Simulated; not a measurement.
ScF3:

```
CELL_PARAMETERS angstrom
4.01245 0.00000 0.00000
0.00000 4.01245 0.00000
0.00000 0.00000 4.01245
ATOMIC_POSITIONS crystal
Sc 0.00000 0.00000 0.00000
F 0.00000 0.00000 0.50000
F 0.00000 0.50000 0.00000
F 0.50000 0.00000 0.00000
```

* Program: an electronic-structure code
* Task: relaxation of cell and atoms
* Functional: rPW86-PBE
* Dispersion: rVV10
* Potentials or basis: built-in PAW
* Cutoff: 420 eV (not typed: the program's choice for these potentials)
* k mesh: 7 × 7 × 7
* Occupations: fermi-dirac, width 0.05 eV
* Spin: no spin polarisation

At the start: volume 16.15 Å³/atom.

Q: How do energy, volume and symmetry change on relaxing?

A: It ends after 6 steps and the volume is 16.73 Å³/atom (+3.6 %); space group Pm-3m (No. 221, to 0.05 Å).

Step by step:
| step | energy change (eV) | largest force (eV/Å) | volume (Å³) |
| --- | --- | --- | --- |
| 1 | 0.0000 | 0.0000 | 64.60 |
| 2 | -0.0157 | 0.0000 | 66.15 |
| 3 | -0.0153 | 0.0000 | 66.70 |
| 4 | -0.0251 | 0.0000 | 66.70 |
| 5 | -0.0245 | 0.0000 | 66.91 |
| 6 | -0.0252 | 0.0000 | 66.91 |

Final structure:
```yaml
crystal:
  lattice:
    - [4.05974, 0.00000, 0.00000]
    - [0.00000, 4.05974, 0.00000]
    - [0.00000, 0.00000, 4.05974]
  atoms:
    - { symbol: Sc, position: [0.00000, 0.00000, 0.00000] }
    - { symbol: F, position: [0.00000, 0.00000, 0.50000] }
    - { symbol: F, position: [0.00000, 0.50000, 0.00000] }
    - { symbol: F, position: [0.50000, 0.00000, 0.00000] }
```

Caveat: the plane-wave basis is chosen anew once the cell has moved, so the energies of steps on either side of that aren't comparable; the pressure holds a Pulay correction of +0.6 GPa for the finite cutoff; the PAW data sets come from PBE, with cores solved anew for the run's functional, which leaves a small shift of forces and pressure.

Cost: the run behind this (4 atoms in its input) took 6.2 s (wall time) on 2 threads of Arm Neoverse V2, with a peak memory of 0.37 GiB. Command: `dft run input.yaml --threads 2 --pin off --max-ram 5120MiB --backend cpu --events-out ev --progress --plain --runs-dir out`. The host was shared with other jobs. The program was a development build.
